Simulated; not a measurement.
A 6-atom cell of GeS₂ (P4_2/nmc) from a materials database, relaxed with r2SCAN+rVV10. The symmetry is P4_2/nmc (No. 137, tetragonal); a = 3.478 Å, c = 10.985 Å in the conventional setting, 22.15 Å³ an atom. Ge has 4 S at 2.24 Å; S has 2 Ge at 2.24 Å.

```
Ge S
1.0
     3.47798    0.00000    0.00000
     0.00000    3.47798    0.00000
     0.00000    0.00000   10.98472
Ge S
2 4
Direct
  0.00000 0.00000 0.50000
  0.50000 0.50000 0.00000
  0.00000 0.50000 0.87192
  0.00000 0.50000 0.37192
  0.50000 0.00000 0.62808
  0.50000 0.00000 0.12808
```

The questions ask for values computed with a PAW code on this geometry. No magnetic order and no zero-point or thermal motion.

Q: Is there a gap with r2SCAN, and of what kind?

A: r2SCAN gives an indirect gap of 1.53 eV, from Γ–X (0.82 of the way from Γ) to Γ; the least direct gap is 1.75 eV at Γ.

Q: Estimate the gap with LDA on 8×8×2.

A: The LDA gap is indirect, 0.90 eV (Γ–X (0.82 of the way from Γ) to Γ), below the direct gap of 1.12 eV at Γ. The gap differs by -0.63 eV from r2SCAN's.

Q: Estimate the gap with DDH-PBE0 on 4×4×2.

A: With DDH-PBE0 the valence top lies at Γ–X (0.82 of the way from Γ) and the conduction bottom at Γ, 2.33 eV higher; the smallest vertical gap, at Γ, is 2.52 eV. The share of exact exchange is 0.164. The gap differs by +0.80 eV from r2SCAN's.

Q: Estimate the gap with Hartree-Fock on 4×4×2.

A: Hartree-Fock gives an indirect gap of 9.16 eV, from Γ–X (0.50 of the way from Γ) to Γ; the least direct gap is 9.23 eV at Γ. The gap differs by +7.63 eV from r2SCAN's.

Q: Order these levels by the gap that they give, smallest first.
A. PBE0
B. HSE06
C. Hartree-Fock
D. r2SCAN
E. PBE
F. LDA
G. DDH-PBE0

A: F (0.90 eV), E (1.13 eV), D (1.53 eV), B (2.27 eV), G (2.33 eV), A (2.99 eV), C (9.16 eV).

Q: Roughly how does the cost of the DDH-PBE0 run (4×4×2) compare with r2SCAN's (8×8×2)?

A: About 13 times as much (5 core-minutes against 25 core-seconds, on 4 threads of Arm Neoverse V1 (shared host)).

Q: How strongly does the crystal screen a field with clamped ions (r2SCAN)?

A: The electronic dielectric tensor ε∞ is 5.99 along x and y, 4.94 along z. Born charges, averaged over directions: Ge +2.82, S -1.41 e.

Q: What do these levels agree on?

A: r2SCAN covers 35 % of the step from PBE to HSE06, while HSE06 needs about 7 times r2SCAN's rough cost (on a coarser mesh). All these functionals give a gap of the same kind, indirect.

Where an edge lies off the special points, it is a point of the mesh or the k point where a search put PBE's edge or least direct gap, reused for the other functionals, whose own edges may lie a little apart.
